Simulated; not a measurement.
## CaF₂: Cr on a Ca site

Level of theory: DFT PBE, scalar-relativistic, plane waves, PAW. (420 eV cutoff, 2×2×2 k-mesh, shifted by half a step, Gaussian smearing of 0.01 eV, collinear spin)

Host crystal, relaxed:

```cif
data_structure
_symmetry_space_group_name_H-M 'P 1'
_symmetry_Int_Tables_number 1
_cell_length_a 3.8974
_cell_length_b 3.8974
_cell_length_c 3.8974
_cell_angle_alpha 60.000
_cell_angle_beta 60.000
_cell_angle_gamma 60.000
_cell_volume 41.86
loop_
_atom_site_label
_atom_site_type_symbol
_atom_site_fract_x
_atom_site_fract_y
_atom_site_fract_z
_atom_site_occupancy
Ca1 Ca 0.00000 0.00000 0.00000 1
F1 F 0.75000 0.75000 0.75000 1
F2 F 0.25000 0.25000 0.25000 1
```

Supercell of 12 atoms, rows in host cell vectors: -1 1 1; -1 1 -1; -1 -1 1. Atoms relax at the host's cell, keeping the symmetry that the supercell leaves at the site. The cell is small, so energies carry finite-size errors of tenths of an eV. The host's Kohn–Sham gap is 7.14 eV. Atoms are taken from and returned to the elements' standard states. Charged cells are corrected for image charges with the computed static dielectric tensor (mean 8.7) and aligned with the host's potential at far atoms (alignment terms reach 0.40 eV; the program doubts the alignment in some charges, where it is up to 0.40 eV). No band-filling term is added, and the Fermi level counts from the host's valence band top.

Defect: Cr on a Ca site set at (0.000, 0.000, 0.000) of the host cell. Before relaxation its nearest neighbours are 8 F at 2.39 Å.

| charge | E_f at the valence band top (eV) | over the neutral state (eV) | moment (μB) | largest move (Å) | atoms near the site |
| --- | --- | --- | --- | --- | --- |
| +1 | 3.47 | -2.87 | 3.00 | 0.17 | 8 F at 2.22 Å |
| 0 | 6.33 | 0.00 | 4.00 | 0.04 | 8 F at 2.34 Å |
| -1 | 11.88 | 5.55 | 5.00 | 0.07 | 8 F at 2.46 Å |

Among the charges computed the stable one is +1 at the valence band top, changing to 0 at 2.87 eV, changing to -1 at 5.55 eV. In charge +1, 0 the cell has partly filled bands: a level of the defect may be part filled, the carrier may sit in the host's bands, or levels may cross between the k points, so transitions that involve it are doubtful.

Cost: 4 runs of about 0.33 core-minutes in all, on Intel Xeon 6975P-C (Granite Rapids) (shared hosts).